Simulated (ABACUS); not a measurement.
Zr: relaxation of cell and atoms with PBEsol

Zr:

```
Zr
1.0
    -1.81000    1.81000    1.81000
     1.81000   -1.81000    1.81000
     1.81000    1.81000   -1.81000
Zr
1
Direct
  0.00000 0.00000 0.00000
```

This isn't the form of Zr at room conditions, which is hcp.

```yaml
Program: ABACUS 3.10.1
Task: relaxation of cell and atoms
Functional: PBEsol
Potentials_or_basis: SG15 ONCV 1.2 PBE
Cutoff: 898 eV
Density_cutoff: 3592 eV
Basis: plane waves
k_mesh: 7 × 7 × 7
Occupations: fermi-dirac, width 0.05 eV
Spin: no spin polarisation
Radial_cutoff_of_the_potentials_pseudo_rcut: 7 bohr
Max_steps_of_the_relaxation: 60
Force_threshold: 0.01 eV/Å
Optimiser: cg
Stress_threshold: 0.5 kbar
SCF_threshold_on_the_density: 1e-08
Max_SCF_steps: 100
Eigensolver: dav
Mixing: broyden
Mixing_share: 0.7
Symmetry_key: 1
Bands: 10
```

```yaml
Relaxed_volume: 21.91 Å³/atom
Relaxed_cell: a = 3.053 Å, b = 3.053 Å, c = 3.053 Å, α = 109.47°, β = 109.47°, γ = 109.47°
Space_group_after_relaxing_to_0.05_Å: Im-3m (No. 229)
Energy_gained_by_relaxing: 32.2 meV/atom
Ionic_steps: 3
Pressure_after_relaxing: 0.0 GPa
Band_gap_on_the_k_mesh: none (metal or under the smearing width)
```

The path:
```tsv
step	energy change (eV)	largest force (eV/Å)	pressure (GPa)	volume (Å³)
1	0.0000	0.0000	-5.43	23.72
2	-0.0221	0.0000	3.65	20.97
3	-0.0322	0.0000	-0.01	21.91
```

Final structure:
```
CELL_PARAMETERS angstrom
-1.76280 1.76280 1.76280
1.76280 -1.76280 1.76280
1.76280 1.76280 -1.76280
ATOMIC_POSITIONS crystal
Zr 0.00000 0.00000 0.00000
```

Levels at points of the mesh, in eV from the Fermi level:
| k point | band 3 | band 4 | band 5 | band 6 | band 7 | band 8 | band 9 | band 10 |
| --- | --- | --- | --- | --- | --- | --- | --- | --- |
| (0.00, 0.00, 0.00) | -25.69 | -25.69 | -5.56 | 1.10 | 1.10 | 1.10 | 3.77 | 3.77 |

It took 4.8 s on 4 MPI ranks on Intel(R) Xeon(R) Platinum 8375C CPU @ 2.90GHz (Ice Lake) (shared host), peak memory 0.36 GiB a rank.

Caveat: the potentials were made for another functional, which shifts forces and pressure.
